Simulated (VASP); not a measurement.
# CdO (P6_3mc) in VASP: settings compared

The runs below take CdO through band structure, with revPBE, BLYP, PW91.

Program: VASP 6.6.1. These are calculated values, not measurements. Logs are shortened: lines on timing, memory, paths and dates and some standing lists are left out, and cuts for length are marked.

### Step 1. The structure

It takes space group P6_3mc (No. 186, hexagonal). Conventional cell: a = 3.644 Å, b = 3.644 Å, c = 5.728 Å, α = 90.00°, β = 90.00°, γ = 120.00°. Cd (site symmetry 3m) has 4 O at 2.20 to 2.22 Å as nearest neighbours. O (site symmetry 3m) has 4 Cd at 2.20 to 2.22 Å as nearest neighbours.

Measurements of this composition are mostly on another form, of space group No. 225.

### Step 2. Band structure, revPBE

POSCAR reads:

```
CdO
1.0
    3.6438946123      0.0000000000      0.0000000000
   -1.8219473062      3.1557053030      0.0000000000
    0.0000000000      0.0000000000      5.7284941100
Cd O
2 2
Direct
    0.3333333333      0.6666666667      0.9986615200
    0.6666666667      0.3333333333      0.4986615200
    0.3333333333      0.6666666667      0.3862384800
    0.6666666667      0.3333333333      0.8862384800
```

INCAR.step1 reads:

```
SYSTEM = CdO
  ALGO = Normal
  EDIFF = 1E-7
  ENCUT = 520
  GGA = RE
  ISIF = 2
  ISMEAR = -1
  LASPH = .TRUE.
  LCHARG = .TRUE.
  LREAL = .FALSE.
  LWAVE = .FALSE.
  NBANDS = 26
  NELM = 80
  PREC = Accurate
  SIGMA = 0.05
```

KPOINTS.step1 reads:

```
k-points
0
G
  8 8 5
  0 0 0
```

INCAR.step2 reads:

```
SYSTEM = CdO
  ALGO = Normal
  EDIFF = 1E-7
  ENCUT = 520
  GGA = RE
  ICHARG = 11
  ISIF = 2
  ISMEAR = 0
  LASPH = .TRUE.
  LCHARG = .FALSE.
  LREAL = .FALSE.
  LWAVE = .FALSE.
  NBANDS = 26
  NELM = 80
  PREC = Accurate
  SIGMA = 0.05
```

KPOINTS.step2 reads:

```
path GMKGALHA,LM,KH
20
line-mode
reciprocal
 0.0000000000  0.0000000000  0.0000000000  G
 0.5000000000  0.0000000000  0.0000000000  M

 0.5000000000  0.0000000000  0.0000000000  M
 0.3333333333  0.3333333333  0.0000000000  K

 0.3333333333  0.3333333333  0.0000000000  K
 0.0000000000  0.0000000000  0.0000000000  G

 0.0000000000  0.0000000000  0.0000000000  G
 0.0000000000  0.0000000000  0.5000000000  A

 0.0000000000  0.0000000000  0.5000000000  A
 0.5000000000  0.0000000000  0.5000000000  L

 0.5000000000  0.0000000000  0.5000000000  L
 0.3333333333  0.3333333333  0.5000000000  H

 0.3333333333  0.3333333333  0.5000000000  H
 0.0000000000  0.0000000000  0.5000000000  A

 0.5000000000  0.0000000000  0.5000000000  L
 0.5000000000  0.0000000000  0.0000000000  M

 0.3333333333  0.3333333333  0.0000000000  K
 0.3333333333  0.3333333333  0.5000000000  H
```

Potentials or basis: VASP PAW PBE potentials, release 64 (Cd, O).

Launch:

```
cat potpaw_PBE.64/Cd/POTCAR potpaw_PBE.64/O/POTCAR > POTCAR
cp INCAR.step1 INCAR
cp KPOINTS.step1 KPOINTS
mpirun -np 1 vasp_std > vasp.out
cp INCAR.step2 INCAR
cp KPOINTS.step2 KPOINTS
mpirun -np 1 vasp_std > vasp.out
```

OUTCAR:

```text
SYSTEM = CdO
   EDIFF = 1E-7
   ENCUT = 520
   GGA = RE
   ICHARG = 11
   ISIF = 2
   ISMEAR = 0
   LASPH = .TRUE.
   LREAL = .FALSE.
   NELM = 80
   PREC = Accurate

 ion  position               nearest neighbor table
   1  0.333  0.667  0.999-   4 2.20   4 2.20   4 2.20   3 2.22   2 3.55   2 3.55   2 3.55   2 3.55
                             2 3.55   2 3.55
   2  0.667  0.333  0.499-   3 2.20   3 2.20   3 2.20   4 2.22   1 3.55   1 3.55   1 3.55   1 3.55
                             1 3.55   1 3.55
   3  0.333  0.667  0.386-   2 2.20   2 2.20   2 2.20   1 2.22
   4  0.667  0.333  0.886-   1 2.20   1 2.20   1 2.20   2 2.22

  LATTYP: Found a hexagonal cell.
 ALAT       =     3.6438946123
 C/A-ratio  =     1.5720800735

  Lattice vectors:

 A1 = (   3.6438946123,   0.0000000000,   0.0000000000)
 A2 = (  -1.8219473062,   3.1557053030,   0.0000000000)
 A3 = (   0.0000000000,   0.0000000000,   5.7284941100)

Analysis of symmetry for initial positions (statically):
=====================================================================
 Subroutine PRICEL returns:
 Original cell was already a primitive cell.

 Routine SETGRP: Setting up the symmetry group for a
 hexagonal supercell.

 Subroutine GETGRP returns: Found 12 space group operations
 (whereof  6 operations were pure point group operations)
 out of a pool of 24 trial point group operations.

The static configuration has the point symmetry C_3v.
 The point group associated with its full space group is C_6v.

Analysis of symmetry for dynamics (positions and initial velocities):
=====================================================================
 Subroutine PRICEL returns:
 Original cell was already a primitive cell.

 Routine SETGRP: Setting up the symmetry group for a
 hexagonal supercell.

 Subroutine GETGRP returns: Found 12 space group operations
 (whereof  6 operations were pure point group operations)
 out of a pool of 24 trial point group operations.

The dynamic configuration has the point symmetry C_3v.
 The point group associated with its full space group is C_6v.

 Subroutine INISYM returns: Found 12 space group operations
 (whereof  6 operations are pure point group operations),
 and found     1 'primitive' translations

----------------------------------------------------------------------------------------

                                     Primitive cell

  volume of cell :      65.8723

  direct lattice vectors                    reciprocal lattice vectors
     3.643894612  0.000000000  0.000000000     0.274431647  0.158443185  0.000000000
    -1.821947306  3.155705303  0.000000000     0.000000000  0.316886371  0.000000000
     0.000000000  0.000000000  5.728494110     0.000000000  0.000000000  0.174565947

  length of vectors
     3.643894612  3.643894612  5.728494110     0.316886371  0.316886371  0.174565947

  position of ions in fractional coordinates (direct lattice)
     0.333333333  0.666666667  0.998661520
     0.666666667  0.333333333  0.498661520
     0.333333333  0.666666667  0.386238480
     0.666666667  0.333333333  0.886238480

  ion indices of the primitive-cell ions
   primitive index   ion index
                 1           1
                 2           2
                 3           3
                 4           4

----------------------------------------------------------------------------------------

 KPOINTS: path GMKGALHA,LM,KH

Interpolating k-points between supplied coordinates.

 Line segments in fractional coordinates (reciprocal lattice):
    0.000000  0.000000  0.000000  ...  0.500000  0.000000  0.000000
    0.500000  0.000000  0.000000  ...  0.333333  0.333333  0.000000
    0.333333  0.333333  0.000000  ...  0.000000  0.000000  0.000000
    0.000000  0.000000  0.000000  ...  0.000000  0.000000  0.500000
    0.000000  0.000000  0.500000  ...  0.500000  0.000000  0.500000
    0.500000  0.000000  0.500000  ...  0.333333  0.333333  0.500000
    0.333333  0.333333  0.500000  ...  0.000000  0.000000  0.500000
    0.500000  0.000000  0.500000  ...  0.500000  0.000000  0.000000
[... 48 lines left out ...]
 fundamental gap:      0.1121815903
 Fermi energy:         0.4961024908

 k-point     1 :       0.0000    0.0000    0.0000
  band No.  band energies     occupation
      1     -16.4190      2.00000
      2     -16.1407      2.00000
      3      -6.5324      2.00000
      4      -6.5324      2.00000
      5      -6.4481      2.00000
      6      -6.3740      2.00000
[... 18 lines left out ...]
     25      13.0152      0.00000
     26      13.6357      0.00000

 k-point     2 :       0.0263    0.0000    0.0000
  band No.  band energies     occupation
      1     -16.4173      2.00000
      2     -16.1401      2.00000
      3      -6.5326      2.00000
      4      -6.5300      2.00000
      5      -6.4447      2.00000
      6      -6.3724      2.00000
[... 18 lines left out ...]
     25      13.0343      0.00000
     26      13.6607      0.00000

 k-point     3 :       0.0526    0.0000    0.0000
  band No.  band energies     occupation
      1     -16.4125      2.00000
      2     -16.1382      2.00000
      3      -6.5327      2.00000
      4      -6.5229      2.00000
      5      -6.4352      2.00000
      6      -6.3675      2.00000
[... 18 lines left out ...]
     25      13.0864      0.00000
     26      13.7126      0.00000

 k-point     4 :       0.0789    0.0000    0.0000
  band No.  band energies     occupation
      1     -16.4046      2.00000
      2     -16.1350      2.00000
      3      -6.5314      2.00000
      4      -6.5115      2.00000
      5      -6.4210      2.00000
      6      -6.3588      2.00000
[... 18 lines left out ...]
     25      13.1599      0.00000
     26      13.7542      0.00000
[... 496 lines left out ...]
      1     -16.1593      2.00000
      2     -16.0746      2.00000
      3      -6.4278      2.00000
      4      -6.3102      2.00000
      5      -6.0200      2.00000
      6      -5.9705      2.00000
[... 18 lines left out ...]
     25      12.3607      0.00000
     26      12.7374      0.00000

 k-point    23 :       0.4825    0.0351    0.0000
  band No.  band energies     occupation
      1     -16.1586      2.00000
      2     -16.0747      2.00000
      3      -6.4266      2.00000
      4      -6.3105      2.00000
      5      -6.0171      2.00000
      6      -5.9665      2.00000
[... 18 lines left out ...]
     25      12.3213      0.00000
     26      12.6479      0.00000

 k-point    24 :       0.4737    0.0526    0.0000
  band No.  band energies     occupation
      1     -16.1574      2.00000
      2     -16.0748      2.00000
      3      -6.4249      2.00000
      4      -6.3103      2.00000
      5      -6.0124      2.00000
      6      -5.9601      2.00000
[... 18 lines left out ...]
     25      12.2592      0.00000
     26      12.5136      0.00000

 [... further k-points ...]

------------------------ aborting loop because EDIFF is reached ----------------------------------------

  FORCE on cell =-STRESS in cart. coord.  units (eV):
  Direction    XX          YY          ZZ          XY          YZ          ZX
  --------------------------------------------------------------------------------------
  -------------------------------------------------------------------------------------
  Total        2.7595244      2.7595244      2.6766924     -0.0000000      0.0000000      0.0000000
  in kB       67.1184791     67.1184791     65.1037980     -0.0000000      0.0000000      0.0000000
  external PRESSURE =      66.4469187 kB  Pullay stress =       0.0000000 kB

 VOLUME and BASIS-vectors are now :
 -----------------------------------------------------------------------------
  energy-cutoff  :      520.00
  volume of cell :       65.87
      direct lattice vectors                 reciprocal lattice vectors
     3.643894612  0.000000000  0.000000000     0.274431647  0.158443185  0.000000000
    -1.821947306  3.155705303  0.000000000     0.000000000  0.316886371  0.000000000
     0.000000000  0.000000000  5.728494110     0.000000000  0.000000000  0.174565947

 POSITION                                       TOTAL-FORCE (eV/Angst)
 -----------------------------------------------------------------------------------
     -0.00000      2.10380      5.72083         0.000000     -0.000000      0.133726
      1.82195      1.05190      2.85658        -0.000000     -0.000000      0.133726
     -0.00000      2.10380      2.21256        -0.000000     -0.000000     -0.133726
      1.82195      1.05190      5.07681        -0.000000      0.000000     -0.133726
 -----------------------------------------------------------------------------------
    total drift:                               -0.000000      0.000000     -0.045923

  FREE ENERGIE OF THE ION-ELECTRON SYSTEM (eV)
  ---------------------------------------------------
  free  energy   TOTEN  =       -13.7012349509 eV

  energy  without entropy=      -13.6989780414  energy(sigma->0) =      -13.70010650
```

Run time: 2.5 min. Hardware: 1 thread of Intel Xeon Platinum 8488C (Sapphire Rapids), shared host; peak memory 0.36 GiB.

What came out:

| Quantity | Value |
| --- | --- |
| Band gap along the path | none (metal or under the smearing width) |

Levels at the corners of the path, in eV from the Fermi level:
| point | band 15 | band 16 | band 17 | band 18 | band 19 | band 20 | band 21 | band 22 |
| --- | --- | --- | --- | --- | --- | --- | --- | --- |
| Γ | -0.71 | -0.23 | -0.13 | -0.08 | -0.08 | 4.04 | 6.71 | 11.68 |
| M | -2.32 | -1.89 | -1.04 | -0.82 | 4.35 | 5.76 | 7.08 | 7.13 |
| M | -2.32 | -1.89 | -1.04 | -0.82 | 4.35 | 5.76 | 7.08 | 7.13 |
| K | -3.13 | -1.57 | -1.57 | -1.49 | 5.94 | 5.94 | 6.91 | 7.57 |
| K | -3.13 | -1.57 | -1.57 | -1.49 | 5.94 | 5.94 | 6.91 | 7.57 |
| Γ | -0.71 | -0.23 | -0.13 | -0.08 | -0.08 | 4.04 | 6.71 | 11.68 |
| Γ | -0.71 | -0.23 | -0.13 | -0.08 | -0.08 | 4.04 | 6.71 | 11.68 |
| A | -0.39 | -0.39 | -0.39 | -0.39 | 2.30 | 2.30 | 8.95 | 8.95 |
| A | -0.39 | -0.39 | -0.39 | -0.39 | 2.30 | 2.30 | 8.95 | 8.95 |
| L | -1.32 | -1.32 | -1.11 | -1.11 | 4.86 | 4.86 | 6.65 | 6.65 |
| L | -1.32 | -1.32 | -1.11 | -1.11 | 4.86 | 4.86 | 6.65 | 6.65 |
| H | -2.27 | -2.27 | -1.00 | -1.00 | 6.58 | 6.58 | 7.09 | 7.09 |
| H | -2.27 | -2.27 | -1.00 | -1.00 | 6.58 | 6.58 | 7.09 | 7.09 |
| A | -0.39 | -0.39 | -0.39 | -0.39 | 2.30 | 2.30 | 8.95 | 8.95 |
| L | -1.32 | -1.32 | -1.11 | -1.11 | 4.86 | 4.86 | 6.65 | 6.65 |
| M | -2.32 | -1.89 | -1.04 | -0.82 | 4.35 | 5.76 | 7.08 | 7.13 |
| K | -3.13 | -1.57 | -1.57 | -1.49 | 5.94 | 5.94 | 6.91 | 7.57 |
| H | -2.27 | -2.27 | -1.00 | -1.00 | 6.58 | 6.58 | 7.09 | 7.09 |

Caveat: the log is that of the step along the path at fixed density, whose energy, stress, charges and moments have no meaning; the PAW data sets were made with another functional, which shifts forces and pressure a little.

[end of part 1 of 2]
